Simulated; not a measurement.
Wanted: the native input for a run.

```yaml
Task: relaxation of cell and atoms
Functional: BLYP
Dispersion: D3(BJ)
Potentials_or_basis: built-in PAW
Cutoff: "420 eV (not typed: the program's choice for these potentials)"
k_mesh: 7 × 7 × 7
Occupations: fermi-dirac, width 0.05 eV
Spin: no spin polarisation
```

Crystal: TlBiSe2.

```
Bi Tl Se
1.0
     2.14116    1.23620    7.58498
    -2.14116    1.23620    7.58498
     0.00000   -2.47240    7.58498
Bi Tl Se
1 1 2
Direct
  0.00000 0.00000 0.00000
  0.50000 0.50000 0.50000
  0.26120 0.26120 0.26120
  0.73880 0.73880 0.73880
```

The cell comes from a database or a generator and needn't be the stable form of this composition.

These files were run (other wordings do the same):

input.yaml

```yaml
crystal:
  lattice:
    - [2.1411642013, 1.236201728, 7.58498069]
    - [-2.1411642013, 1.236201728, 7.58498069]
    - [0.0, -2.472403456, 7.58498069]
  atoms:
    - { symbol: Bi, position: [0.0, 0.0, 0.0] }
    - { symbol: Tl, position: [0.5, 0.5, 0.5] }
    - { symbol: Se, position: [0.26119637, 0.26119637, 0.26119637] }
    - { symbol: Se, position: [0.73880363, 0.73880363, 0.73880363] }
hamiltonian:
  xc: blyp
  pseudopotentials: { kind: paw }
  dispersion: d3bj
kpoints:
  mp_grid: { grid: [7, 7, 7] }
scf:
  occupations: { method: fermi_dirac, width: 0.05 }
output:
  forces: true
  stress: true
  eigenvalues: true
relax:
  f_tol: 0.01
  max_steps: 40
  cell: { stress_tol: 0.05 }
```

Potentials or basis: built-in PAW.

The run is started by

```console
$ dft run input.yaml --threads 2 --pin off --max-ram 5632MiB --backend cpu --events-out ev --progress --plain --runs-dir out
```

It gave:

The relaxed volume is 29.71 Å³/atom, the relaxed cell is a = 7.913 Å, b = 7.913 Å, c = 7.913 Å, α = 31.32°, β = 31.32°, γ = 31.32° and the space group after relaxing (to 0.05 Å) is R-3m (No. 166). The energy gained by relaxing is 1.1 meV/atom. The ionic steps are 6 and the pressure after relaxing is 0.0 GPa. The largest force after relaxing is 0.008 eV/Å and the band gap on the k mesh is 0.20 eV, direct.

Caveat: odd divisions of the mesh miss points on the zone boundary, where band edges often lie, so the gap on the mesh can be too wide; the plane-wave basis is chosen anew once the cell has moved, so the energies of steps on either side of that aren't comparable; spin-orbit coupling is left out, which as a rule narrows the gap of such compounds by several tenths of an eV; the PAW data sets come from PBE, with cores solved anew for the run's functional, which leaves a small shift of forces and pressure.

It took 37 s on 2 threads of Intel(R) Xeon(R) Processor @ 2.70GHz (shared host), peak memory 0.55 GiB.
